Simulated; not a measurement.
A plane-wave DFT run (scalar-relativistic PAW potentials unless the input names others): input and command.

```yaml
crystal:
  lattice:
    - [3.28240486, -0.00223292, 0.01071107]
    - [0.00621049, 2.36872834, 2.40385937]
    - [0.00939005, -2.35784826, 2.39322237]
  atoms:
    - { symbol: Zr, position: [0.4996979142, 0.4959400517, 0.4934762587] }
    - { symbol: Pb, position: [-0.0021483755, 0.0517593222, 0.0476880135] }
    - { symbol: O, position: [0.4967011662, 0.4372363302, 0.9665827918] }
    - { symbol: O, position: [0.5010115323, 0.9676796954, 0.4428446294] }
    - { symbol: O, position: [0.0047377628, 0.4403846006, 0.4424083067] }
basis:
  ecutwfc: 420
kpoints:
  mp_grid: { grid: [6, 6, 6] }
hamiltonian:
  xc: pbesol
scf:
  occupations: { method: gaussian, width: 0.05 }
  max_iter: 80
output:
  forces: true
  eigenvalues: true
  stress: true
```

```bash
dft run input.yaml --threads 1 --pin off --max-ram 2560MiB --backend cpu --events-out ev --progress --plain --runs-dir out
```

Abridged log:
```
Basis set: ecut = 420 eV, 741 PW (Γ), exchange–correlation on 48×48×48 points (8 copies of the dense FFT grid, shifted against one another)
Bands: 27, of which v1, the nominal top of the filled ones, is band 22 counted from 1 (21 counted from 0)
Symmetry: 1 space group operations
k-points: 112 of 216 (time reversal used)
SCF iter   1: F=—  HF=-17544.253617 eV  |F-HF|=—  |Δ(HF+E_count)|=         —  Δρ=4.28e-2  dr2=6.44e-1  ethr=1.77e-3  ⟨swp⟩=9.5  Hψ=18389  notcnv=0
SCF iter   2: F=—  HF=-17544.078386 eV  |F-HF|=—  |Δ(HF+E_count)|=   1.75e-1  Δρ=2.25e-2  dr2=1.77e-1  ethr=1.46e-3  ⟨swp⟩=3.0  Hψ=5113  notcnv=0  defer=112
SCF iter   3: F=—  HF=-17544.012390 eV  |F-HF|=—  |Δ(HF+E_count)|=   6.60e-2  Δρ=6.06e-3  dr2=1.13e-2  ethr=4.02e-4  ⟨swp⟩=3.6  Hψ=7003  notcnv=0  defer=112
SCF iter   4: F=—  HF=-17544.008508 eV  |F-HF|=—  |Δ(HF+E_count)|=   3.88e-3  Δρ=1.81e-3  dr2=7.53e-4  ethr=2.58e-5  ⟨swp⟩=2.8  Hψ=6806  notcnv=0
automatic band count: iteration 4 solves 26 bands in place of 27: the levels show a gap, and the empty bands left out lie too high to hold charge; the band table lists the bands solved (type scf.n_extra_bands for more)
SCF iter   5: F=—  HF=-17544.008342 eV  |F-HF|=—  |Δ(HF+E_count)|=   1.66e-4  Δρ=5.68e-4  dr2=7.79e-5  ethr=1.71e-6  ⟨swp⟩=3.1  Hψ=6319  notcnv=0
SCF iter   6: F=—  HF=-17544.008257 eV  |F-HF|=—  |Δ(HF+E_count)|=   8.54e-5  Δρ=1.79e-4  dr2=7.78e-6  ethr=1.77e-7  ⟨swp⟩=3.0  Hψ=5647  notcnv=0
SCF iter   7: F=—  HF=-17544.008256 eV  |F-HF|=—  |Δ(HF+E_count)|=   3.73e-7  Δρ=4.40e-5  dr2=3.74e-7  ethr=1.77e-8  ⟨swp⟩=3.5  Hψ=6001  notcnv=0
SCF iter   8: F=-17544.008256 eV  HF=-17544.008256 eV  |F-HF|=5.65e-9  |Δ(HF+E_count)|=   5.26e-8  Δρ=9.48e-6  dr2=2.20e-8  ethr=2.27e-10  ⟨swp⟩=9.5  Hψ=17714  notcnv=0
SCF 1 converged in 8 iterations: F = -17544.008256 eV  dr2 = 2.20e-8
SCF converged after 8 iterations
Free energy (F): -17544.008256 eV
Harris-Foulkes:  -17544.008256 eV  (|F-HF|=5.65e-9)
Internal energy: -17544.008256 eV  (E = F + TS)
E sigma→0 (E₀):  -17544.008256 eV
Fermi energy:    26.373918 eV
--- Forces (eV/Å), atoms counted from 1 ---
  atom   1  Zr     1.73865091     0.70178790     3.23549366
  atom   2  Pb     0.19103553    -0.40342828   -12.85969544
  atom   3  O     -0.02042530    -7.90918523     5.00243755
  atom   4  O      0.01872983     7.80952045     5.47566694
  atom   5  O     -1.92799322    -0.19878912    -0.85393309
--- Stress (GPa, compression-positive) ---
      430.028977       1.784232       1.434001
        1.784232     429.834281       1.031660
        1.434001       1.031660     434.106680
  P = ⅓ Tr σ = 431.3233 GPa (4313.233 kbar)
```

Question: The run was meant for a cell not far from equilibrium. What is wrong with this input?

Answer: The fault is a lattice far too small (lattice vectors times 0.800). Setting it back cures it. The run converged all the same, with an energy at zero smearing 5.4 eV/atom above the reference's, pressure 431.32 GPa, largest force 12.867 eV/Å, gap on the mesh 0.78 eV, so convergence alone doesn't show that an input is right. A reference run of the cell with lattice vectors 4.1030 -0.0028 0.0134; 0.0078 2.9609 3.0048; 0.0117 -2.9473 2.9915 Å and the atoms in their places converged with pressure -0.33 GPa, largest force 0.355 eV/Å, gap on the mesh 2.57 eV.

Time: 16 s on 1 thread of Arm Neoverse V1, with other jobs on the host, peak memory 0.4 GiB.